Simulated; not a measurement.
# Compressing TiMo₃: a fit and a missing row

TiMo₃, Immm, a = 3.167 Å, b = 4.443 Å, c = 8.966 Å. The structure is a Materials Project entry; whether it is the stable form wasn't checked. The program: PBE, PAW, 420 eV, Γ-centred 16×16×16 mesh on 4 atoms, Gaussian smearing 0.10 eV; no spin polarisation. Shape and atoms are relaxed at each volume; pressure is positive in compression.

```
V (Å³/atom) P (GPa)
     14.824        ?
     15.297     6.99
     15.770     0.00
     16.243    -6.01
     16.716   -11.16
```

**Question.** Take V0 = 15.770 Å³/atom, fit the third-order Birch–Murnaghan form to the other rows, and predict the missing pressure.

**Answer.** With the Eulerian strain f = ½[(V0/V)^(2/3) − 1] and y = P/[3f(1 + 2f)^(5/2)], the form is the line y = B0 + 1.5 B0 (B0′ − 4) f. Rows (f, y): 0.01025, 216.1; -0.00975, 215.8; -0.01905, 215.2. Means f = -0.006183, y = 215.70; Σ(Δf)² = 0.0004483, ΣΔfΔy = 0.01265; the slope is their ratio. y = 215.9 + 28.22 f GPa, so B0 = 215.9 GPa and B0′ = 4 + 2 × (28.22)/(3 × 215.9) = 4.09. At V = 14.824, f = 0.02105, y = 216.49 and P = 15.16 GPa. The run gave 15.15 GPa, so the fit is 0.01 GPa too high, within twice the rms miss on the fitted rows (0.007 GPa). The form still works here, 33 % of the fitted range beyond its end.

Wall times with 4 atoms in the input, where recorded: PBE fixed-volume relaxation (4 runs), 2.8 to 3.1 min each; PBE cell relaxation, 5 min. They ran on one thread of Intel Xeon Platinum 8488C (Sapphire Rapids). This isn't a like-for-like benchmark. The hosts were shared, and the program was a development build.
